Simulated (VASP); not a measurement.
A run of VASP 6.6.1 is set up as follows.

Contents of INCAR:

```
ALGO = Fast
EDIFF = 1E-7
ENCUT = 700
GGA = PS
ISIF = 2
ISMEAR = 0
LASPH = T
LCHARG = F
LREAL = F
LWAVE = F
NBANDS = 33
NELM = 100
PREC = Accurate
SIGMA = 0.1
```

File KPOINTS:

```
k-points
0
Gamma
  12 12 8
```

Contents of POSCAR:

```
SnAu
1.0
    4.3332900000      0.0000000000      0.0000000000
   -2.1666400000      3.7527400000      0.0000000000
    0.0000000000      0.0000000000      5.5521000000
Sn Au
2 2
Direct
    0.6666700000      0.3333300000      0.7500000000
    0.3333300000      0.6666700000      0.2500000000
    0.0000000000      0.0000000000      0.5000000000
    0.0000000000      0.0000000000      0.0000000000
```

Potentials or basis: VASP PAW PBE potentials, release 64 (Sn_d, Au).

The run is started by

```console
$ cat potpaw_PBE.64/Sn_d/POTCAR potpaw_PBE.64/Au/POTCAR > POTCAR
$ mpirun -np 1 vasp_std > vasp.out
```

(1) Estimate the band gap on the k mesh.

(2) What does it give for the pressure?

Answers

(1) none (metal or under the smearing width).

(2) 0.0 GPa.

Caveat: the PAW data sets were made with another functional, which shifts forces and pressure a little.

The PBEsol single point behind this (4 atoms in its input) needed 15 min of wall time on one MPI rank of AMD EPYC 9R45 (Zen 5). The host was shared with other jobs.
